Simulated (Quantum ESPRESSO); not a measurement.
A run of Quantum ESPRESSO 7.5 is set up as follows.

Contents of pw.in:

```
&CONTROL
  calculation = 'scf'
  prefix = 'pwscf'
  outdir = './tmp'
  pseudo_dir = './pseudo'
  tprnfor = .true.
  tstress = .true.
  disk_io = 'nowf'
/
&SYSTEM
  ibrav = 0
  nat = 12
  ntyp = 2
  ecutwfc = 55
  ecutrho = 440
  nbnd = 67
  occupations = 'smearing'
  smearing = 'fd'
  degauss = 0.00367493
/
&ELECTRONS
  conv_thr = 2.4d-09
  electron_maxstep = 120
  mixing_beta = 0.5
/
ATOMIC_SPECIES
W    183.8400 W_pbe_v1.2.uspp.F.UPF
Te   127.6000 Te_pbe_v1.uspp.F.UPF
CELL_PARAMETERS angstrom
   3.4960000000    0.0000000000    0.0000000000
   0.0000000000    6.2820000000    0.0000000000
   0.0000000000    0.0000000000   14.0700000000
ATOMIC_POSITIONS crystal
W      0.0013770000    0.8991750000    0.5007810000
W      0.4929930000    0.0983600000    0.0040700000
W      0.4952280000    0.5477250000    0.5132820000
W     -0.0061830000    0.4582850000    0.0152040000
Te     0.5108430000    0.7953460000    0.3602030000
Te    -0.0025740000    0.2022470000    0.8612280000
Te     0.0045760000    0.8524430000    0.1109210000
Te     0.4905950000    0.1572640000    0.6089350000
Te     0.4914890000    0.3507680000    0.1542960000
Te     0.0007510000    0.6515890000    0.6520700000
Te     0.0052190000    0.2997510000    0.4043220000
Te     0.5038140000    0.7069870000    0.9024180000
K_POINTS automatic
8 5 2 0 0 0
```

Potentials or basis: SSSP 1.3 efficiency PBE.

The run is started by

```sh
$ OMP_NUM_THREADS=1 mpirun -n 2 pw.x -nk 2 -in pw.in > pw.out
```

(1) Predict the pressure.

(2) Predict the band gap on the k mesh.

Results:

(1) 4.4 GPa.

(2) none (metal or under the smearing width).

Timing: the PBE single point behind this (12 atoms in its input) took 11 min (wall time) on 2 MPI ranks of Intel Xeon 6975P-C (Granite Rapids). The host was shared with other jobs.
